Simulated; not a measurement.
# Structures of InP: which is lowest?

Plane-wave DFT with scalar-relativistic PAW potentials, cutoff 420 eV, Γ-centred meshes chosen by cell and gap, Gaussian smearing with energies taken to zero width. Every cell was relaxed (cell and atoms) in a run of its own, within the symmetry of its start. Functional: PBE.

Relaxed structures (starts from databases or built by putting these elements on another compound's sites):
A. Fm-3m, 2 atoms in the computed cell, a = 5.540 Å; sites (symmetry × multiplicity) In m-3m × 4, P m-3m × 4; start: database
B. F-43m, 2 atoms in the computed cell, a = 5.960 Å; sites (symmetry × multiplicity) In -43m × 4, P -43m × 4; start: database
C. P6_3mc, 4 atoms in the computed cell, a = 4.207 Å, c = 6.902 Å; sites (symmetry × multiplicity) In 3m. × 2, P 3m. × 2; start: database

Task: Rank them by energy. Could pressure change the order?

Result:
| structure | group | E − E(lowest) (meV/atom) | V (Å³/atom) | gap on mesh (eV) |
| --- | --- | --- | --- | --- |
| B | F-43m | 0.0 | 26.46 | 0.44 |
| C | P6_3mc | 5.3 | 26.45 | 0.50 |
| A | Fm-3m | 246 | 21.26 | 0.00 |

B is lowest, 5 meV/atom under C. A is denser by 5.20 Å³/atom, so pressure favours it: ΔE/ΔV, with ΔE in eV and 1 eV/Å³ = 160.2 GPa, gives about 8 GPa for equal enthalpy if both cells were rigid, a rough figure since the two compress differently. Other structures may lie lower than all of these, and vibrations aren't counted.

Cost: 3 timed runs behind this (PBE cell relaxation; inputs of 2 to 4 atoms) took 4 to 41 s of wall time each, on 1 to 4 threads of various Intel Xeon processors. Launch command of the longest: `dft run input.yaml --threads 1 --pin off --max-ram 2560MiB --backend cpu --events-out ev --progress --plain --runs-dir out`. The hosts were shared, and the program was a development build.
